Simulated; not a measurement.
# TiCl3 (P6_3/mcm): one cell under locks on the spin (series 3)

Task: run TiCl3 (P6_3/mcm) at one cell with the spin set up in several ways. Cell and atoms stay fixed.

Computed with an electronic-structure code (DFT PBEsol+U (U = 2 eV, J = 0.7 eV on Ti d), plane waves, PAW, unless a step's input says otherwise).

1 further run of the same task is left out (it didn't finish).

## 1. The starting structure

Symmetry: P6_3/mcm, No. 193, hexagonal system. Conventional cell: a = 6.270 Å, b = 6.270 Å, c = 5.820 Å, α = 90.00°, β = 90.00°, γ = 120.00°. Ti (site symmetry -3m) is surrounded by 6 Cl at 2.45 Å. Around Cl (site symmetry m2m) lie 2 Ti at 2.45 Å.

Coordinates:

```cif
data_structure
_symmetry_space_group_name_H-M 'P 1'
_symmetry_Int_Tables_number 1
_cell_length_a 6.2700
_cell_length_b 6.2700
_cell_length_c 5.8200
_cell_angle_alpha 90.000
_cell_angle_beta 90.000
_cell_angle_gamma 120.000
_cell_volume 198.15
loop_
_atom_site_label
_atom_site_type_symbol
_atom_site_fract_x
_atom_site_fract_y
_atom_site_fract_z
_atom_site_occupancy
Ti1 Ti 0.00000 0.00000 0.00000 1
Ti2 Ti 0.00000 0.00000 0.50000 1
Cl1 Cl 0.31500 0.00000 0.25000 1
Cl2 Cl 0.31500 0.31500 0.75000 1
Cl3 Cl 0.00000 0.31500 0.25000 1
Cl4 Cl 0.68500 0.00000 0.75000 1
Cl5 Cl 0.68500 0.68500 0.25000 1
Cl6 Cl 0.00000 0.68500 0.75000 1
```

The runs: total moment locked, 0.50 μB per cell; total moment held at first, then free, 1.00 μB per cell; ferrimagnetic site moments held; total moment locked, 1.50 μB per cell; site moments held (series factor 0.6; the input gives the size).

An earlier series on this cell reached its lowest free state from «antiferromagnetic site moments held at first, then free», perhaps among other starts.

## 2. Total moment locked, 0.50 μB per cell

Contents of input.yaml:

```yaml
crystal:
  lattice:
    - [6.27000067, 0.0, 0.0]
    - [-3.13500034, 5.42997987, 0.0]
    - [0.0, 0.0, 5.82000034]
  atoms:
    - { symbol: Ti, position: [0.0, 0.0, 0.0], spin: 0.25 }
    - { symbol: Ti, position: [0.0, 0.0, 0.5], spin: 0.25 }
    - { symbol: Cl, position: [0.315, 0.0, 0.25] }
    - { symbol: Cl, position: [0.315, 0.315, 0.75] }
    - { symbol: Cl, position: [0.0, 0.315, 0.25] }
    - { symbol: Cl, position: [0.685, 0.0, 0.75] }
    - { symbol: Cl, position: [0.685, 0.685, 0.25] }
    - { symbol: Cl, position: [0.0, 0.685, 0.75] }
basis:
  ecutwfc: 420
  ecutrho_ratio: 4
kpoints:
  mp_grid: { grid: [4, 4, 3] }
hamiltonian:
  xc: pbesol
  hubbard:
    sites:
      - { site: 0, l: d, u: 2.0, j: 0.7 }
      - { site: 1, l: d, u: 2.0, j: 0.7 }
scf:
  occupations: { method: gaussian, width: 0.05 }
  lower_state_search: "off"
  max_iter: 150
output:
  forces: true
  stress: true
  eigenvalues: true
  populations: true
  hubbard: { sites: [{ site: 0, l: d }, { site: 1, l: d }] }
magnetization:
  spin_polarized: true
  initial_magnetization: 0.5
  spin_locking: { lock_magnetization: hard }
```

The lock stays on to the end, so the result is a constrained state.

On the command line:

```sh
> dft run input.yaml --threads 4 --pin off --max-ram 6144MiB --backend cpu --events-out ev --progress --plain --runs-dir out
```

Log (excerpt; [...] marks lines left out):

```text
Warning: output.stress: scf.convergence.dr2_threshold = 1e-7 eV (the SCF's general default) is looser than the 8e-10 eV advised for a printed stress (1e-10 eV for each atom of the cell: 8). What an SCF threshold leaves in a stress goes as its square root, and in the free energy as the [...]
Warning: RAYON_NUM_THREADS=4 ignored (pool sized by the plan → 4); use --threads N
Ti: projections on atomic orbitals take those of the free atom [Ne] 3s2 3p6 3d2 4s2, of charge +0.00 (hamiltonian.pseudopotentials.projection_atoms); the dataset's partial waves leave at most 4.1e-7 of an orbital's norm unspanned inside its sphere
Cl: projections on atomic orbitals take those of the free atom [Ne] 3s2 3p5, of charge +0.00 (hamiltonian.pseudopotentials.projection_atoms); the dataset's partial waves leave at most 2.1e-7 of an orbital's norm unspanned inside its sphere
[...]
Pseudopotentials: kind: paw
Pseudopotential: Ti, paw, valence charge 12, recommended cutoff 420 eV (normal), Ti.paw
Pseudopotential: Cl, paw, valence charge 7, recommended cutoff 420 eV (normal), Cl.paw
Functional definition: PBEsol
[...]
Crystal: 8 atoms, lattice volume = 198.148 Å³
Basis set: ecut = 420 eV, 3859 PW (Γ), exchange–correlation on 90×90×80 points (8 copies of the dense FFT grid, shifted against one another)
Bands: 42, of which v1, the nominal top of the filled ones, is band 33 counted from 1 (32 counted from 0)
Symmetry: 24 space group operations
Space group: P63/mcm (ITA 193), of the structure as read, at distance tolerance 5.8e-5 Å
[...]
  atom   4  Cl    -0.38265301    -0.66277446     0.00000000
  atom   5  Cl     0.38265301    -0.66277446     0.00000000
  atom   6  Cl     0.76530603     0.00000000     0.00000000
  atom   7  Cl     0.38265301     0.66277446     0.00000000
  atom   8  Cl    -0.38265301     0.66277446     0.00000000
[...]
--- Stress (GPa, compression-positive) ---
       -3.097846      -0.000000       0.000000
       -0.000000      -3.097846       0.000000
        0.000000       0.000000      -4.938074
  P = ⅓ Tr σ = -3.7113 GPa (-37.113 kbar)
--- Band table (eV; the first three rows and the last of 16) ---
[...]
Occupation matrices written to <dir>
--- Löwdin populations: 8 sites ---
  site symbol       q [e]    m [muB]
     0     Ti     11.0346     0.2461
     1     Ti     11.0346     0.2461
     2     Cl      7.2685    -0.0003
     3     Cl      7.2685    -0.0003
     4     Cl      7.2685    -0.0003
     5     Cl      7.2685    -0.0003
     6     Cl      7.2685    -0.0003
     7     Cl      7.2685    -0.0003
  spilling = 0.004846 (of n_electrons = 66.000000)
--- Occupation matrices: 2 shells (run DFT+U table (all-electron-ortho-atomic); ε = 4.62e-4) ---
  Ti0 d_3D: site group D3d (-3m)
  Ti0 d_3D up     Tr n = 1.4054  λ = 0.165 0.165 0.267 0.267 0.542  [2× xz 0.30 Eg(1.00) | 2× x2-y2 0.30 Eg(1.00) | z2 1.00 A1g(1.00)]
  Ti0 d_3D dn     Tr n = 1.1617  λ = 0.109 0.109 0.256 0.256 0.431  [2× x2-y2 0.29 Eg(1.00) | 2× xz 0.29 Eg(1.00) | z2 1.00 A1g(1.00)]
  Ti1 d_3D: site group D3d (-3m)
  Ti1 d_3D up     Tr n = 1.4054  λ = 0.165 0.165 0.267 0.267 0.542  [2× xz 0.30 Eg(1.00) | 2× x2-y2 0.30 Eg(1.00) | z2 1.00 A1g(1.00)]
  Ti1 d_3D dn     Tr n = 1.1617  λ = 0.109 0.109 0.256 0.256 0.431  [2× x2-y2 0.29 Eg(1.00) | 2× xz 0.29 Eg(1.00) | z2 1.00 A1g(1.00)]
  Tr n, λ and their labels are of the run-group-symmetrised matrices; stabiliser: 24 of 48 elements of G0×{1,Θ} (closed), max defect 4.2e-16 at τ = 9.8e-5
```

It took 3.5 s on 4 threads of Arm Neoverse V2, shared host; peak memory 0.65 GiB.

End state: no gap, pressure -3.7 GPa, moments in spheres Ti 0.19 μB, largest force component 0.77 eV/Å, 24 symmetry operations imposed.

How the shells are filled (orbitals counted by the eigenvalues of the occupation matrices):

```tsv
shell	channel	electrons	over 0.8	0.2 to 0.8	under 0.2
Ti 3d (atom 1)	up	1.41	0	3	2
Ti 3d (atom 1)	down	1.16	0	3	2
```

## 3. Total moment held at first, then free, 1.00 μB per cell

Changes to input.yaml since step 2:

```diff
@@ -6,4 +6,4 @@
   atoms:
-    - { symbol: Ti, position: [0.0, 0.0, 0.0], spin: 0.25 }
-    - { symbol: Ti, position: [0.0, 0.0, 0.5], spin: 0.25 }
+    - { symbol: Ti, position: [0.0, 0.0, 0.0], spin: 0.5 }
+    - { symbol: Ti, position: [0.0, 0.0, 0.5], spin: 0.5 }
     - { symbol: Cl, position: [0.315, 0.0, 0.25] }
@@ -37,3 +37,3 @@
   spin_polarized: true
-  initial_magnetization: 0.5
-  spin_locking: { lock_magnetization: hard }
+  initial_magnetization: 1.0
+  spin_locking: { lock_magnetization: soft, n_iters: 12 }
```

The lock is temporary (n_iters 12) and is released on the way.

On the command line:

```sh
> dft run input.yaml --threads 4 --pin off --max-ram 6144MiB --backend cpu --events-out ev --progress --plain --runs-dir out
```

Log (excerpt; [...] marks lines left out):

```text
Warning: output.stress: scf.convergence.dr2_threshold = 1e-7 eV (the SCF's general default) is looser than the 8e-10 eV advised for a printed stress (1e-10 eV for each atom of the cell: 8). What an SCF threshold leaves in a stress goes as its square root, and in the free energy as the [...]
Warning: RAYON_NUM_THREADS=4 ignored (pool sized by the plan → 4); use --threads N
Ti: projections on atomic orbitals take those of the free atom [Ne] 3s2 3p6 3d2 4s2, of charge +0.00 (hamiltonian.pseudopotentials.projection_atoms); the dataset's partial waves leave at most 4.1e-7 of an orbital's norm unspanned inside its sphere
Cl: projections on atomic orbitals take those of the free atom [Ne] 3s2 3p5, of charge +0.00 (hamiltonian.pseudopotentials.projection_atoms); the dataset's partial waves leave at most 2.1e-7 of an orbital's norm unspanned inside its sphere
[...]
Pseudopotentials: kind: paw
Pseudopotential: Ti, paw, valence charge 12, recommended cutoff 420 eV (normal), Ti.paw
[...]
--- Löwdin populations: 8 sites ---
  site symbol       q [e]    m [muB]
     0     Ti     11.0255     0.6640
     1     Ti     11.0255     0.6640
     2     Cl      7.2711    -0.0034
     3     Cl      7.2711    -0.0034
     4     Cl      7.2711    -0.0034
     5     Cl      7.2711    -0.0034
     6     Cl      7.2711    -0.0034
     7     Cl      7.2711    -0.0034
  spilling = 0.004888 (of n_electrons = 66.000000)
--- Occupation matrices: 2 shells (run DFT+U table (all-electron-ortho-atomic); ε = 1.33e-3) ---
  Ti0 d_3D: site group D3d (-3m)
  Ti0 d_3D up     Tr n = 1.6076  λ = 0.237 0.237 0.292 0.292 0.550  [2× xz 0.49 Eg(1.00) | 2× x2-y2 0.49 Eg(1.00) | z2 1.00 A1g(1.00)]
  Ti0 d_3D dn     Tr n = 0.9500  λ = 0.100 0.100 0.249 0.251 0.251  [2× x2-y2 0.32 Eg(1.00) | z2 1.00 A1g(1.00) | 2× xz 0.32 Eg(1.00)]
  Ti1 d_3D: site group D3d (-3m)
  Ti1 d_3D up     Tr n = 1.6076  λ = 0.237 0.237 0.292 0.292 0.550  [2× xz 0.49 Eg(1.00) | 2× x2-y2 0.49 Eg(1.00) | z2 1.00 A1g(1.00)]
  Ti1 d_3D dn     Tr n = 0.9500  λ = 0.100 0.100 0.249 0.251 0.251  [2× x2-y2 0.32 Eg(1.00) | z2 1.00 A1g(1.00) | 2× xz 0.32 Eg(1.00)]
  Tr n, λ and their labels are of the run-group-symmetrised matrices; stabiliser: 24 of 48 elements of G0×{1,Θ} (closed), max defect 4.0e-16 at τ = 2.8e-4
```

Wall time 5.7 s (4 threads of Arm Neoverse V2, shared host); peak memory 0.65 GiB.

It ends with no gap, pressure -3.3 GPa, moments in spheres Ti 0.52 μB, largest force component 0.79 eV/Å, 24 symmetry operations imposed.

The shells' filling, with natural orbitals sorted by occupation:

```tsv
shell	channel	electrons	over 0.8	0.2 to 0.8	under 0.2
Ti 3d (atom 1)	up	1.61	0	5	0
Ti 3d (atom 1)	down	0.95	0	3	2
```

## 4. Ferrimagnetic site moments held

Changes to input.yaml since step 3:

```diff
@@ -6,4 +6,4 @@
   atoms:
-    - { symbol: Ti, position: [0.0, 0.0, 0.0], spin: 0.5 }
-    - { symbol: Ti, position: [0.0, 0.0, 0.5], spin: 0.5 }
+    - { symbol: Ti, position: [0.0, 0.0, 0.0], spin: 0.52 }
+    - { symbol: Ti, position: [0.0, 0.0, 0.5], spin: -0.26 }
     - { symbol: Cl, position: [0.315, 0.0, 0.25] }
@@ -37,3 +37,2 @@
   spin_polarized: true
-  initial_magnetization: 1.0
-  spin_locking: { lock_magnetization: soft, n_iters: 12 }
+  spin_locking: { lock_spins: true }
```

The lock stays on to the end, so the result is a constrained state.

On the command line:

```sh
> dft run input.yaml --threads 4 --pin off --max-ram 6144MiB --backend cpu --events-out ev --progress --plain --runs-dir out
```

Log (excerpt; [...] marks lines left out):

```text
Warning: output.stress: scf.convergence.dr2_threshold = 1e-7 eV (the SCF's general default) is looser than the 8e-10 eV advised for a printed stress (1e-10 eV for each atom of the cell: 8). What an SCF threshold leaves in a stress goes as its square root, and in the free energy as the [...]
Warning: output.stress: the lock of the moments that magnetization.spin_locking holds to the close lets an SCF meet its threshold on dr2 anywhere within the lock's freeze window, and the stress can move with the moments there: no threshold on dr2 bounds that. The window is the square root [...]
Warning: RAYON_NUM_THREADS=4 ignored (pool sized by the plan → 4); use --threads N
Ti: projections on atomic orbitals take those of the free atom [Ne] 3s2 3p6 3d2 4s2, of charge +0.00 (hamiltonian.pseudopotentials.projection_atoms); the dataset's partial waves leave at most 4.1e-7 of an orbital's norm unspanned inside its sphere
Cl: projections on atomic orbitals take those of the free atom [Ne] 3s2 3p5, of charge +0.00 (hamiltonian.pseudopotentials.projection_atoms); the dataset's partial waves leave at most 2.1e-7 of an orbital's norm unspanned inside its sphere
[...]
Pseudopotentials: kind: paw
[...]
  P = ⅓ Tr σ = -3.1634 GPa (-31.634 kbar)
--- Band table (eV; the first three rows and the last of 18) ---
[...]
Occupation matrices written to <dir>
--- Löwdin populations: 8 sites ---
  site symbol       q [e]    m [muB]
     0     Ti     11.0214     0.6326
     1     Ti     11.0343    -0.3183
     2     Cl      7.2716    -0.0410
     3     Cl      7.2716    -0.0410
     4     Cl      7.2716    -0.0410
     5     Cl      7.2716    -0.0410
     6     Cl      7.2716    -0.0410
     7     Cl      7.2716    -0.0410
  spilling = 0.004763 (of n_electrons = 66.000000)
--- Occupation matrices: 2 shells (run DFT+U table (all-electron-ortho-atomic); ε = 3.38e-3) ---
  Ti0 d_3D: site group D3d (-3m)
  Ti0 d_3D up     Tr n = 1.5912  λ = 0.115 0.115 0.265 0.265 0.831  [2× xz 0.25 Eg(1.00) | 2× x2-y2 0.25 Eg(1.00) | z2 1.00 A1g(1.00)]
  Ti0 d_3D dn     Tr n = 0.9627  λ = 0.111 0.111 0.235 0.252 0.252  [2× x2-y2 0.28 Eg(1.00) | z2 1.00 A1g(1.00) | 2× xz 0.28 Eg(1.00)]
  Ti1 d_3D: site group D3d (-3m)
  Ti1 d_3D up     Tr n = 1.1214  λ = 0.147 0.147 0.243 0.292 0.292  [2× x2-y2 0.26 Eg(1.00) | z2 1.00 A1g(1.00) | 2× xz 0.26 Eg(1.00)]
  Ti1 d_3D dn     Tr n = 1.4455  λ = 0.097 0.097 0.228 0.228 0.794  [2× x2-y2 0.27 Eg(1.00) | 2× xz 0.27 Eg(1.00) | z2 1.00 A1g(1.00)]
  Tr n, λ and their labels are of the run-group-symmetrised matrices; stabiliser: 12 of 24 elements of G0×{1,Θ} (closed), max defect 3.8e-16 at τ = 7.2e-4
```

It took 11 s on 4 threads of Arm Neoverse V2, shared host; peak memory 0.66 GiB.

End state: a gap on the mesh of 0.09 eV, pressure -3.2 GPa, moments in spheres Ti 0.52, -0.27 μB, largest force component 0.73 eV/Å, 12 symmetry operations imposed.

The shells' filling, with natural orbitals sorted by occupation:

```tsv
shell	channel	electrons	over 0.8	0.2 to 0.8	under 0.2
Ti 3d (atom 1)	up	1.59	1	2	2
Ti 3d (atom 1)	down	0.96	0	3	2
Ti 3d (atom 2)	up	1.12	0	3	2
Ti 3d (atom 2)	down	1.45	0	3	2
```

Spin moments on the atoms, as numbers (put along z; the direction is arbitrary without spin–orbit coupling):

```tsv
atom	x (μB)	y (μB)	z (μB)
Ti1	0.00	0.00	0.52
Ti2	0.00	0.00	-0.27
Cl3	0.00	0.00	-0.03
Cl4	0.00	0.00	-0.03
Cl5	0.00	0.00	-0.03
Cl6	0.00	0.00	-0.03
Cl7	0.00	0.00	-0.03
Cl8	0.00	0.00	-0.03
```

(Continued in part 2 of 2.)
